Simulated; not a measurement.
The following input was run with an electronic-structure code.

```yaml
crystal:
  lattice:
    - [0.0, 3.0508395646, 3.0508395646]
    - [3.0508395646, 0.0, 3.0508395646]
    - [3.0508395646, 3.0508395646, 0.0]
  atoms:
    - { symbol: "Y", position: [0.0, 0.0, 0.0] }
    - { symbol: Zn, position: [0.5, 0.5, 0.5] }
basis:
  ecutwfc: 420
kpoints:
  mp_grid: { grid: [10, 10, 10] }
hamiltonian:
  xc: pbe
scf:
  occupations: { method: gaussian, width: 0.1 }
output:
  forces: true
  stress: true
  eigenvalues: true
```

Command:
```bash
dft run input.yaml --threads 1 --pin off --max-ram 1331MiB --backend cpu --events-out ev --progress --plain --runs-dir out
```

All numbers below come from DFT PBE, scalar-relativistic, plane waves, PAW.

From the run's log, abridged (final results; tables in files aren't shown):

```
SCF 1 converged in 6 iterations: F = -7167.822264 eV  dr2 = 7.50e-8
SCF converged after 6 iterations
Free energy (F): -7167.822264 eV
Harris-Foulkes:  -7167.822264 eV  (|F-HF|=3.66e-8)
Internal energy: -7167.810300 eV  (E = F + TS)
E sigma→0 (E₀):  -7167.816282 eV
Entropy (-TS):   -0.011964 eV (-5.982 meV/atom)
Fermi energy:    7.762563 eV
--- Per-component energies (eV) ---
  E_band       = -128.425491
  E_kinetic    = 431.870708
  E_local      = -2526.941528  (includes V_loc(G=0)·N_el)
  E_nonlocal   = 658.115037
  E_hartree    = 999.622576
  E_xc         = -309.307632
  E_vxc        = -249.149029  (∫ρ·V_xc dr)
  E_paw        = -4648.048226  (= ΣΔE_a)
  E_vpaw       = -441.567446  (= ΣTr[D̂ρ^β])
  E_aug_tail   = -0.000342  (compensation charges beyond the density's cutoff)
  E_ewald      = -1773.120892
  E_smearing   = -0.011964  (= −TS)
--- Forces (eV/Å), atoms counted from 1 ---
  atom   1  Y      0.00000000     0.00000000     0.00000000
  atom   2  Zn     0.00000000     0.00000000     0.00000000
--- Stress (GPa, compression-positive) ---
       -3.954341       0.000000       0.000000
        0.000000      -3.954341       0.000000
        0.000000       0.000000      -3.954341
  P = ⅓ Tr σ = -3.9543 GPa (-39.543 kbar)
--- Band table (eV; the first three rows and the last of 47) ---
  k-point 0: bands = ["-35.4893", "-15.3982", "-15.3982", "-15.3982", "0.6597", "0.6597", "0.7368", "0.7368", "0.7368", "1.5481", "9.2426", "9.2426", "9.2426", "10.1046", "10.1046", "12.3594"]
  k-point 1: bands = ["-35.4888", "-15.4069", "-15.3995", "-15.3995", "0.6674", "0.6674", "0.7383", "0.7421", "0.7421", "1.6873", "8.9456", "9.2305", "9.2305", "9.8388", "9.8388", "11.9428"]
  k-point 2: bands = ["-35.4876", "-15.4298", "-15.4030", "-15.4030", "0.6873", "0.6873", "0.7420", "0.7564", "0.7564", "2.0957", "8.1396", "8.8540", "8.8540", "9.8438", "9.8438", "11.4003"]
  k-point 46: bands = ["-35.4825", "-15.4626", "-15.4477", "-15.4335", "0.6791", "0.7293", "0.7370", "0.7799", "0.8214", "4.0378", "7.0312", "7.2775", "7.8031", "10.8449", "11.2087", "11.2712"]
```

The run converged.

Time and hardware: the PBE single point behind this (2 atoms in its input) took 4.1 s on one thread (processor not recorded). The program was a development build.
